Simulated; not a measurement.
# BaAlGeH: settings compared

The command:

```bash
dft run input.yaml --threads 1 --pin off --max-ram 2560MiB --backend cpu --events-out ev --progress --plain --runs-dir out
```

input.yaml:

```yaml
crystal:
  lattice:
    - [2.167303, 3.753877, 0.0]
    - [-2.167303, 3.753877, 0.0]
    - [0.0, 0.0, 5.203774]
  atoms:
    - { symbol: Ba, position: [0.0, 0.0, 0.0] }
    - { symbol: Al, position: [0.66667, 0.66666, 0.5395] }
    - { symbol: Ge, position: [0.33333, 0.33334, 0.4551] }
    - { symbol: H, position: [0.66667, 0.66666, 0.8703] }
  symmetry: { tolerance: 0.0003 }
kpoints:
  mp_grid: { grid: [5, 5, 4], shift: [0, 0, 0] }
magnetization:
  spin_polarized: false
scf:
  occupations: { method: fermi_dirac, width: 0.0265 }
hamiltonian:
  pseudopotentials: { kind: paw }
  xc: pbe
basis:
  ecutwfc: 420
output:
  forces: true
  stress: true
  eigenvalues: true
```

Origin of the cell: a database entry, scaled a little.

Output of this run (shortened):

```
SCF iter   1: F=—  HF=-10800.000646 eV  Δρ=1.64e-3  dr2=2.45e-3
SCF iter   2: F=—  HF=-10799.999719 eV  Δρ=1.01e-3  dr2=1.08e-3
SCF iter   3: F=—  HF=-10799.999915 eV  Δρ=4.96e-4  dr2=2.67e-4
SCF iter   4: F=—  HF=-10799.999697 eV  Δρ=1.63e-4  dr2=4.89e-5
SCF iter   5: F=—  HF=-10799.999686 eV  Δρ=3.97e-5  dr2=2.21e-6
SCF iter   6: F=—  HF=-10799.999687 eV  Δρ=1.16e-5  dr2=1.80e-7
SCF iter   7: F=-10799.999687 eV  HF=-10799.999687 eV  Δρ=4.70e-6  dr2=3.33e-8
SCF 1 converged in 7 iterations: F = -10799.999687 eV  dr2 = 3.33e-8
SCF converged after 7 iterations
Free energy (F): -10799.999687 eV
Harris-Foulkes:  -10799.999687 eV  (|F-HF|=3.30e-8)
Internal energy: -10799.999687 eV  (E = F + TS)
E sigma→0 (E₀):  -10799.999687 eV
Fermi energy:    8.136060 eV
--- Per-component energies (eV) ---
  E_band       = -181.212293
  E_kinetic    = 317.795444
  E_local      = -2982.469491  (includes V_loc(G=0)·N_el)
  E_nonlocal   = 487.288548
  E_hartree    = 1296.048921
  E_xc         = -293.371387
  E_vxc        = -242.235516  (∫ρ·V_xc dr)
  E_paw        = -7713.896736  (= ΣΔE_a)
  E_vpaw       = -353.697244  (= ΣTr[D̂ρ^β])
  E_aug_tail   = -0.001057  (compensation charges beyond the density's cutoff)
  E_ewald      = -1911.393930
  E_smearing   = -0.000000  (= −TS)
  Σ components = -10799.999687   (vs F -10799.999687, Δ=0.00e0)
--- Forces (eV/Å), atoms counted from 1 ---
  atom   1  Ba     0.000000     0.000000     0.005462
  atom   2  Al     0.000000    -0.000000    -0.048219
  atom   3  Ge    -0.000000     0.000000    -0.048693
  atom   4  H      0.000000    -0.000000     0.091417
  max |Σ_I F_I| component: 3.36e-5 eV/Å
--- Stress (GPa, compression-positive) ---
        1.494963       0.000000       0.000000
        0.000000       1.494963      -0.000000
        0.000000       0.000000       0.821750
  P = ⅓ Tr σ = 1.2706 GPa (12.706 kbar)
```

The same input was run again with these changes:

1. `accuracy` default → low; `magnetization` { spin_polarized: false } → { spin_polarized: true } (starts: ferro); `scf.occupations.method` fermi_dirac → cold; `scf.occupations.width` 0.0265 → 0.15; typed moments: Ba1 3, Al2 3, Ge3 3, H4 2
2. `scf.lower_state_search` default → full
3. `basis.ecutrho_ratio` default → 2; `scf.max_iter` default → 60

```tsv
run	end	SCF iterations	P (GPa)	max force component (eV/Å)	gap on mesh (eV)	moment (μB)	ΔE(σ→0) (meV/atom)
base	converged	7	1.27	0.091	0.90	–	0
1	converged	18	1.27	0.091	0.90	0.00	0.00
2	converged	10	1.27	0.091	0.90	–	0.00
3	converged	7	1.59	0.092	0.90	–	-7.45
```

Energies are compared only where functional, datasets, charge and starting cell are the same.

Not properties of the system: run 3 (a density cutoff below four times the waves').

Run 1: a starting moment was lost.
Run 3: the cutoff lies below the datasets' advice.

The base run ran for 3.2 s of wall time on 1 CPU thread(s) of a shared host, from the program's own first density.
